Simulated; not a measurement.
# Fe: the effect of functional

Crystal: Fe.

```
CELL_PARAMETERS angstrom
-1.46199 1.46199 1.46199
1.46199 -1.46199 1.46199
1.46199 1.46199 -1.46199
ATOMIC_POSITIONS crystal
Fe 0.00000 0.00000 0.00000
```

The cell isn't the ideal one: volume scaled by 1.04.

Alike in all runs:

```yaml
Program: an electronic-structure code
Task: single point
Potentials_or_basis: all-electron LAPW, scalar-relativistic
Cutoff: 294 eV (chosen from the basis error)
Basis_error_allowed: 0.001 eV/atom
k_mesh: 13 × 13 × 13
Occupations: fermi-dirac, width 0.05 eV
Spin: collinear spin, ferromagnetic start
Starting_moments: "[3.0] μB"
```

```tsv
functional	pressure (GPa)	moment (μB)
LDA	-28.8	2.33
PBEsol	-21.1	2.39
r2SCAN	?	?
```

Q: What does the run with functional r2SCAN give?

A: Pressure -10.3 GPa; moment 2.67 μB.

Timing: 3 timed runs behind this took 6.4 to 15 s of wall time each, on 2 threads of Arm Neoverse V1. The hosts were shared, and the program was a development build.
